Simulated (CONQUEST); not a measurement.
The system is GaAs.

```xyz
4
Lattice="3.9978 0.0000 0.0000 0.0000 3.9978 0.0000 0.0000 0.0000 5.6537" Properties=species:S:1:pos:R:3 pbc="T T T"
As    0.0330    2.0351    1.4069
As    2.0319    0.0362    4.2337
Ga    1.9547    1.9995    2.8805
Ga    3.9535    0.0006    0.0536
```

The cell isn't the ideal one: atoms moved at random, drawn with an rms of 0.05 Å.

Base run:

```yaml
Program: CONQUEST 1.3
Functional: PBE
Potentials_or_basis: PseudoDojo NC PBE, SZ, grid cutoff 120 Ha
k_mesh: 7 × 7 × 5
Occupations: fermi-dirac, width 0.05 eV
Spin: no spin polarisation
```

Its results: band gap on the k mesh 0.44 eV; pressure 8.5 GPa; largest force 1.202 eV/Å.

Question: The run is repeated on the same cell with these changes: potentials or basis from PseudoDojo NC PBE, SZ, grid cutoff 120 Ha to PseudoDojo NC PBE, DZP, multi-site functions of range 8 bohr, grid cutoff 120 Ha. What comes out?

Answer: Band gap on the k mesh 0.30 eV; pressure 4.4 GPa; largest force 0.928 eV/Å.

Caveats: the basis of atomic orbitals isn't converged, which shifts pressures, moduli and gaps; the atomic basis is small (some runs); the box holds several primitive cells, so bands are folded and the points are those of the box's own zone (some runs); multi-site functions contract the basis, which raises the energy a little and makes forces and stress less exact (some runs); an odd mesh through Γ misses points on the zone boundary, where band edges often lie (some runs).

Run times: of two timed runs behind this (PBE single point), the shorter took 12 s of wall time and the longer 2.5 min, on one thread of AMD EPYC 9R45 (Zen 5) or Intel Xeon Platinum 8375C (Ice Lake). Launch command: `Conquest`. The hosts were shared with other jobs, which can slow a run.
